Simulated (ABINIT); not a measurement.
The system is AlP.

```
P Al
1.0
     0.00000    2.72550    2.72550
     2.72550    0.00000    2.72550
     2.72550    2.72550    0.00000
P Al
1 1
Cartesian
  4.0882 4.0882 4.0882
  0.0000 0.0000 0.0000
```

Base run:

| Property | Result |
| --- | --- |
| Program | ABINIT 10.8.3 (patched build) |
| Functional | HSE06 |
| Potentials or basis | SPMS NC PBE v1.0 |
| Cutoff | 381 eV |
| k mesh | 6 × 6 × 6 |
| Occupations | fermi-dirac, width 0.05 eV |
| Spin | no spin polarisation |

Its results: band gap on the k mesh 2.73 eV, indirect (least direct gap 4.86 eV).

Question: The run is repeated on the same cell with these changes: share of exact exchange from 0.35 to 0.15. What comes out?

Answer: Band gap on the k mesh 2.08 eV, indirect (least direct gap 3.99 eV).

Caveats: exact exchange is summed on a coarse mesh, which widens gaps by tenths of an eV; Libxc's HSE differs a little from that of other programs.

A k mesh can miss the band edges.

Of two timed runs behind this (HSE06 single point; inputs of 2 atoms), the shorter needed 51 s of wall time and the longer 2.2 min, on 4 MPI ranks of Arm Neoverse V2. Launch command: `mpirun --bind-to none -np 4 abinit run.abi > log 2>&1`. The hosts were shared with other jobs, which can slow a run.
